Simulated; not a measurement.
# Response of GdAg to small distortions

```
Gd Ag
1.0
     3.66000    0.00000    0.00000
     0.00000    3.66000    0.00000
     0.00000    0.00000    3.66000
Gd Ag
1 1
Cartesian
  1.8300 1.8300 1.8300
  0.0000 0.0000 0.0000
```

Atoms are numbered in the order listed.

The cell is COD entry 1509358, as deposited and not checked against the literature; nothing was relaxed.

Where the f shell is localised, expect the real compound to differ from this run without U.

The magnetic state is the one reached from the start moments; no search over orders was made, so it needn't be the ground state.

No spin–orbit coupling, which matters for the heavy atoms here.

These are results of an electronic-structure code, DFT, PBE, all-electron LAPW, scalar-relativistic, not measurements.

Sampling and basis: a Γ-centred 10×10×10 k mesh, Fermi–Dirac smearing of 0.03 eV, basis error target 0.5 meV/atom, spin-polarised from start moments Gd1 7 μB.

The unchanged cell is at 1.36 GPa.

In a metal, stresses and small energies carry noise from the k mesh.

x, y and z are the Cartesian axes of the cell as listed; fractional coordinates follow a strain, and an engineering shear is twice the off-diagonal strain component.

Task: With this change (z strained by -3 % at fixed volume), what becomes of the energy and stress and moment?

Result: Energy change +2 meV/atom; stress change (xx, yy, zz, yz, xz, xy) -0.51, -0.51, 0.75, 0.00, 0.00, 0.00 GPa, compression positive; moment 7.14 → 7.18 μB.

Task: With this change (xy engineering shear strain of +1 %), what becomes of the energy and stress and moment?

Result: Energy change under 1 meV/atom; stress change (xx, yy, zz, yz, xz, xy) 0.00, 0.00, 0.01, 0.00, 0.00, -0.35 GPa, compression positive; moment 7.14 → 7.14 μB.

With atom 2 (Ag) moved by (0.1200, 0.0000, 0.0000) Å: energy change +10 meV/atom; stress change (xx, yy, zz, yz, xz, xy) 0.11, 0.29, 0.29, 0.00, 0.00, 0.00 GPa, compression positive; change of the force on Ag2 (-0.317, 0.000, 0.000) eV/Å; moment 7.14 → 7.13 μB.

Task: What force constant does this one finite step give for Ag2 along its displacement (all its periodic images move with it)?

Result: k = −ΔF·u/|u|² = 2.64 eV/Å², so the force pulls the atom back.

Run times: 4 timed runs behind this (inputs of 2 atoms) needed 1.7 to 3.3 min of wall time each, on one thread (processor not recorded). The program was a development build.
